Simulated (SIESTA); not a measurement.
**TiPt: single point with PBE**

Crystal: TiPt.

```
Pt Ti
1.0
     3.19200    0.00000    0.00000
     0.00000    3.19200    0.00000
     0.00000    0.00000    3.16008
Pt Ti
1 1
Direct
  0.00000 0.00000 0.00000
  0.50000 0.50000 0.50000
```

The cell isn't the ideal one: cell strained along z.

| Quantity | Value |
| --- | --- |
| Program | SIESTA 5.4.2 |
| Task | single point |
| Functional | PBE |
| Potentials or basis | PseudoDojo 0.4 standard (PBE files) |
| Basis | DZP (energy shift 0.003 Ry; two zetas on semicore shells) |
| Grid cutoff | 800 Ry |
| Energy shift | 0.003 Ry |
| k mesh | 8 × 8 × 8 |
| Occupations | fermi-dirac, width 0.05 eV |
| Spin | no spin polarisation |

- Pressure: 0.0 GPa
- Band gap on the k mesh: none (metal or under the smearing width)

Stress tensor (GPa, compression positive):
```
 0.48  0.00  0.00
 0.00  0.48  0.00
 0.00  0.00 -1.03
```

It took 72 s on 1 thread of Intel(R) Xeon(R) 6975P-C (Granite Rapids), on a shared host, peak memory 0.37 GiB.

Caveat: short orbitals over semicore shells can move pressures by several GPa; the basis of atomic orbitals isn't converged, which shifts pressures, moduli and gaps. Spin-orbit coupling is left out, which matters for the levels of Pt.
